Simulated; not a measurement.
**Does relaxation matter for the field gradients of K₄Al₃Si₃ClO₁₂?**

Start: a COD entry (perhaps calculated rather than measured).

```cif
data_K4Al3Si3ClO12
_symmetry_space_group_name_H-M 'P-43n'
_symmetry_Int_Tables_number 218
_cell_length_a 9.2530
_cell_length_b 9.2530
_cell_length_c 9.2530
_cell_angle_alpha 90.000
_cell_angle_beta 90.000
_cell_angle_gamma 90.000
loop_
_atom_site_label
_atom_site_type_symbol
_atom_site_symmetry_multiplicity
_atom_site_Wyckoff_symbol
_atom_site_fract_x
_atom_site_fract_y
_atom_site_fract_z
K K 8 e 0.1876 0.1876 0.1876
Al Al 6 c 0.2500 0.5000 0.0000
Si Si 6 d 0.2500 0.0000 0.5000
Cl Cl 2 a 0.0000 0.0000 0.0000
O O 24 i 0.1586 0.1363 0.4786
```

One atom of each set is listed.

The numbers come from a DFT calculation (PBE, plane waves and PAW, scalar-relativistic, 420 eV cutoff, Γ-centred 3×3×3 k-points, Fermi–Dirac smearing 0.02 eV).

The largest force at the start is 6.3 eV/Å. Relaxing the ions at fixed cell moves them by 0.109 Å at most (atom 30, O) and 0.083 Å rms.

| site | moved (Å) | first shell before | first shell after | V_zz before (10²¹ V/m²) | η before |
| --- | --- | --- | --- | --- | --- |
| K | 0.062 | 6 O at 2.75–2.90 Å, 1 Cl at 3.01 Å | 6 O at 2.71–2.94 Å, 1 Cl at 2.94 Å | 0.55 | 0.00 |
| Al | 0.000 | 4 O at 1.82 Å | 4 O at 1.74 Å | -0.61 | 0.00 |
| Si | 0.000 | 4 O at 1.53 Å | 4 O at 1.63 Å | 0.26 | 0.00 |
| O | 0.109 | 1 Si at 1.53 Å, 1 Al at 1.82 Å, angle 155° | 1 Si at 1.63 Å, 1 Al at 1.74 Å, angle 152° | 5.99 | 0.05 |

(1) What are V_zz and η after the relaxation?

## Answers

(1) 

| site | V_zz after | η after | change of V_zz |
| --- | --- | --- | --- |
| K | 0.14 | 0.00 | -0.41 |
| Al | -0.24 | 0.00 | +0.37 |
| Si | 0.30 | 0.00 | +0.04 |
| O | 6.84 | 0.11 | +0.85 |

The largest change of V_zz is on O, from 5.99 to 6.84. In per cent, |V_zz| changes by -75 on K, -60 on Al, +14 on O (all sites that start above 0.5). Sites without a gradient aren't listed. Forces this large mark an entry whose positions are poorly determined or wrongly transcribed.

The database entry as given showed forces above 3 eV/Å or a pressure above 30 GPa, though relaxing it moves no atom far.

Time and hardware: of two timed runs behind this (inputs of 46 atoms), the shorter needed 41 s of wall time and the longer 2.6 min, on one thread of AMD EPYC 9R45 (Zen 5). Launch command: `dft run input.yaml --threads 1 --pin off --max-ram 3072MiB --backend cpu --events-out ev --progress --plain --runs-dir out`. The hosts were shared, so the times are rough. The program was a development build.
